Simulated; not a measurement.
## Ti: the effect of target pressure

Ti:

```
Ti
1.0
     4.56737    0.00000    0.00000
    -2.28369    3.95546    0.00000
     0.00000    0.00000    2.82624
Ti
3
Direct
  0.66667 0.33333 0.50000
  0.33333 0.66667 0.50000
  0.00000 0.00000 0.00000
```

This isn't the form of Ti at room conditions, which is hcp.

Alike in all runs:

- Program: an electronic-structure code
- Task: relaxation of cell and atoms
- Functional: PBEsol
- Potentials or basis: built-in PAW
- Cutoff: 420 eV (not typed: the program's choice for these potentials)
- k mesh: 7 × 7 × 9
- Occupations: fermi-dirac, width 0.05 eV
- Spin: no spin polarisation

Each run relaxes the cell or the atoms first.

| target pressure | relaxed volume (Å³/atom) |
| --- | --- |
| 0 GPa | ? |
| 2 GPa | 16.20 |
| 5 GPa | 15.84 |
| 10 GPa | 15.30 |
| 20 GPa | 14.43 |
| 30 GPa | 13.72 |

Problem. What does the run with target pressure 0 GPa give?

Solution. Relaxed volume 16.47 Å³/atom.

Worked out: In Murnaghan's law V^(-B') rises as a straight line in P. The other rows fit best with B' = 3.1, V0 = 16.46 Å³/atom and B0 = 123 GPa, which gives 16.46 Å³/atom at 0 GPa, against the run's 16.47.

Caveats: the plane-wave basis is chosen anew once the cell has moved, so the energies of steps on either side of that aren't comparable; the PAW data sets come from PBE, with cores solved anew for the run's functional, which leaves a small shift of forces and pressure; the volume moved by over 15 % (some runs).

Timing: 6 timed runs behind this (PBEsol cell relaxation; inputs of 3 atoms) needed 4.2 to 5.5 s of wall time each (median 4.8 s), on 2 threads of Intel Xeon 6975P-C (Granite Rapids). Launch command: `dft run input.yaml --threads 2 --pin off --max-ram 5632MiB --backend cpu --events-out ev --progress --plain --runs-dir out`. The hosts were shared, and the program was a development build.
